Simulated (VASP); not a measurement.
## GaAs: band structure with PBEsol

Crystal: GaAs.

```
As Ga
1.0
     3.99359    0.00000    0.00000
    -1.99680    3.45855    0.00000
     0.00000    0.00000    6.58611
As Ga
2 2
Direct
  0.66667 0.33333 0.87402
  0.33333 0.66667 0.37402
  0.66667 0.33333 0.49998
  0.33333 0.66667 0.99998
```

Measurements of this composition are mostly on another form, of space group No. 216.

```
Program                : VASP 6.6.1
Task                   : band structure
Functional             : PBEsol
Potentials or basis    : VASP PAW PBE potentials, release 64 (As, Ga_d)
Cutoff                 : 520 eV
k mesh                 : 8 × 8 × 4
Occupations            : fermi-dirac, width 0.05 eV
Spin                   : no spin polarisation
Further INCAR settings : ALGO = Fast; EDIFF = 1e-07; NBANDS = 26
```

| Quantity | Value |
| --- | --- |
| Pressure | -0.2 GPa |
| Largest force | 0.007 eV/Å |
| Band gap on the k mesh | 0.41 eV, direct |
| Band gap along the path | 0.41 eV, direct |

Forces in eV/Å, atoms in the order of the input:
```
As   0.000  0.000 -0.007
As   0.000  0.000 -0.007
Ga   0.000  0.000  0.007
Ga   0.000  0.000  0.007
```

Stress tensor (GPa, compression positive):
```
-0.12  0.00  0.00
 0.00 -0.12  0.00
 0.00  0.00 -0.24
```

Levels at the corners of the path, in eV from the valence-band top:
| point | band 14 | band 15 | band 16 | band 17 | band 18 | band 19 | band 20 | band 21 | band 22 | band 23 |
| --- | --- | --- | --- | --- | --- | --- | --- | --- | --- | --- |
| Γ | -1.26 | -1.26 | -0.19 | 0.00 | 0.00 | 0.41 | 0.63 | 3.44 | 3.44 | 3.80 |
| M | -5.88 | -4.15 | -2.74 | -2.46 | -1.23 | 1.23 | 2.23 | 3.70 | 4.50 | 5.48 |
| M | -5.88 | -4.15 | -2.74 | -2.46 | -1.23 | 1.23 | 2.23 | 3.70 | 4.50 | 5.48 |
| K | -6.32 | -4.59 | -3.10 | -3.10 | -2.86 | 2.10 | 4.69 | 4.69 | 6.24 | 6.24 |
| K | -6.32 | -4.59 | -3.10 | -3.10 | -2.86 | 2.10 | 4.69 | 4.69 | 6.24 | 6.24 |
| Γ | -1.26 | -1.26 | -0.19 | 0.00 | 0.00 | 0.41 | 0.63 | 3.44 | 3.44 | 3.80 |
| Γ | -1.26 | -1.26 | -0.19 | 0.00 | 0.00 | 0.41 | 0.63 | 3.44 | 3.44 | 3.80 |
| A | -4.30 | -0.72 | -0.72 | -0.72 | -0.72 | 1.37 | 1.37 | 4.25 | 4.25 | 4.25 |
| A | -4.30 | -0.72 | -0.72 | -0.72 | -0.72 | 1.37 | 1.37 | 4.25 | 4.25 | 4.25 |
| L | -6.77 | -2.23 | -2.23 | -2.11 | -2.11 | 1.20 | 1.20 | 2.83 | 2.83 | 6.77 |
| L | -6.77 | -2.23 | -2.23 | -2.11 | -2.11 | 1.20 | 1.20 | 2.83 | 2.83 | 6.77 |
| H | -6.77 | -3.89 | -3.89 | -1.76 | -1.76 | 1.98 | 1.98 | 4.63 | 4.63 | 6.15 |
| H | -6.77 | -3.89 | -3.89 | -1.76 | -1.76 | 1.98 | 1.98 | 4.63 | 4.63 | 6.15 |
| A | -4.30 | -0.72 | -0.72 | -0.72 | -0.72 | 1.37 | 1.37 | 4.25 | 4.25 | 4.25 |
| L | -6.77 | -2.23 | -2.23 | -2.11 | -2.11 | 1.20 | 1.20 | 2.83 | 2.83 | 6.77 |
| M | -5.88 | -4.15 | -2.74 | -2.46 | -1.23 | 1.23 | 2.23 | 3.70 | 4.50 | 5.48 |
| K | -6.32 | -4.59 | -3.10 | -3.10 | -2.86 | 2.10 | 4.69 | 4.69 | 6.24 | 6.24 |
| H | -6.77 | -3.89 | -3.89 | -1.76 | -1.76 | 1.98 | 1.98 | 4.63 | 4.63 | 6.15 |

Wall time 2.8 min on 1 thread of AMD EPYC 9R45 (Zen 5), on a shared host, peak memory 0.23 GiB.

Caveat: the PAW data sets were made with another functional, which shifts forces and pressure a little. PBEsol gaps usually lie below the measured ones, often by a third to a half.
